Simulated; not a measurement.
Input and command of a calculation (plane waves; scalar-relativistic PAW potentials unless the input names others):

```yaml
crystal:
  lattice:
    - [4.1424639941, 0.0, 0.0]
    - [-2.071231997, 3.5874790531, 0.0]
    - [0.0, 0.0, 6.8039353706]
  atoms:
    - { symbol: In, position: [0.6666666667, 0.3333333333, 0.5003068131] }
    - { symbol: In, position: [0.3333333333, 0.6666666667, 0.0003068131] }
    - { symbol: P, position: [0.6666666667, 0.3333333333, 0.8746941869] }
    - { symbol: P, position: [0.3333333333, 0.6666666667, 0.3746941869] }
basis:
  ecutwfc: 420
kpoints:
  mp_grid: { grid: [12, 12, 6] }
hamiltonian:
  xc: pbe
scf:
  occupations: { method: gaussian, width: 0.02 }
  algorithm: density_mixing
output:
  forces: true
  eigenvalues: true
  stress: true
accuracy: low
```

```bash
dft run input.yaml --threads 1 --pin off --max-ram 2560MiB --backend cpu --events-out ev --progress --plain --runs-dir out
```

Abridged log:
```
Pseudopotentials: kind: paw
Pseudopotential: In, paw, valence charge 13, recommended cutoff 420 eV (normal)
Pseudopotential: P, paw, valence charge 5, recommended cutoff 420 eV (normal)
Functional definition: PBE
Crystal: 4 atoms, lattice volume = 101.113 Å³
Basis set: ecut = 420 eV, 1967 PW (Γ), exchange–correlation on 60×60×96 points (8 copies of the dense FFT grid, shifted against one another)
Bands: 22, of which v1, the nominal top of the filled ones, is band 18 counted from 1 (17 counted from 0)
Symmetry: 12 space group operations
Space group: P63mc (ITA 186), of the structure as read, at distance tolerance 4.7e-5 Å
k-points: 76 of 864 (time reversal used)
Initial density: superposition of atomic densities (neutral atoms: chi_scale 0, normalization atom), corrected by the library's trained network
Initial wavefunctions: pseudopotential atomic-orbital guess
Functional: x = pbe(κ = 0.804, μ = 0.21951497), c = pbe(β = 0.06672455)
SCF iter   1: F=—  HF=-12707.959935 eV  |F-HF|=—  |Δ(HF+E_count)|=         —  Δρ=1.89e-3  dr2=7.53e-3  ethr=1.77e-3  ⟨swp⟩=7.8  Hψ=9387  notcnv=0
SCF iter   2: F=—  HF=-12707.953545 eV  |F-HF|=—  |Δ(HF+E_count)|=   6.39e-3  Δρ=9.48e-4  dr2=1.16e-3  ethr=2.09e-5  ⟨swp⟩=2.7  Hψ=4082  notcnv=0
SCF iter   3: F=—  HF=-12707.953361 eV  |F-HF|=—  |Δ(HF+E_count)|=   1.84e-4  Δρ=3.00e-4  dr2=1.74e-4  ethr=3.21e-6  ⟨swp⟩=3.0  Hψ=3108  notcnv=0
SCF iter   4: F=—  HF=-12707.953412 eV  |F-HF|=—  |Δ(HF+E_count)|=   5.06e-5  Δρ=1.38e-4  dr2=2.50e-5  ethr=4.83e-7  ⟨swp⟩=2.0  Hψ=2165  notcnv=0
SCF iter   5: F=—  HF=-12707.953433 eV  |F-HF|=—  |Δ(HF+E_count)|=   2.16e-5  Δρ=2.67e-5  dr2=8.09e-7  ethr=6.96e-8  ⟨swp⟩=3.0  Hψ=3468  notcnv=0
SCF iter   6: F=-12707.953434 eV  HF=-12707.953434 eV  |F-HF|=8.28e-8  |Δ(HF+E_count)|=   1.00e-6  Δρ=4.23e-6  dr2=2.57e-8  ethr=2.78e-10  ⟨swp⟩=7.8  Hψ=8484  notcnv=0
SCF 1 converged in 6 iterations: F = -12707.953434 eV  dr2 = 2.57e-8
SCF converged after 6 iterations
Free energy (F): -12707.953434 eV
Harris-Foulkes:  -12707.953434 eV  (|F-HF|=8.28e-8)
Internal energy: -12707.953434 eV  (E = F + TS)
E sigma→0 (E₀):  -12707.953434 eV
Fermi energy:    7.362184 eV
--- Forces (eV/Å), atoms counted from 1 ---
  atom   1  In     0.00000000     0.00000000     0.00006236
  atom   2  In     0.00000000     0.00000000     0.00006236
  atom   3  P      0.00000000     0.00000000    -0.00005897
  atom   4  P      0.00000000     0.00000000    -0.00005897
--- Stress (GPa, compression-positive) ---
        2.989466       0.000000       0.000000
        0.000000       2.989466       0.000000
        0.000000       0.000000       2.979574
  P = ⅓ Tr σ = 2.9862 GPa (29.862 kbar)
```

Apart from outputs, empty bands and the relaxation, which only the reference makes, the input differs from a reference run on usual settings in accuracy: not typed → "low"; scf.algorithm: not typed → "density_mixing". The reference, at the same geometry, ended its own course with pressure 2.99 GPa, largest force 0.000 eV/Å, gap on the mesh 0.75 eV. This run converged in 6 SCF iterations with an energy at zero smearing within 0.01 meV/atom of the reference's, pressure 2.99 GPa, largest force 0.000 eV/Å, gap on the mesh 0.75 eV. Its accuracy level is looser than usual, yet energy, pressure and forces hardly moved.

Time: 26 s on 1 thread of Arm Neoverse N1 (shared host), peak memory 0.39 GiB.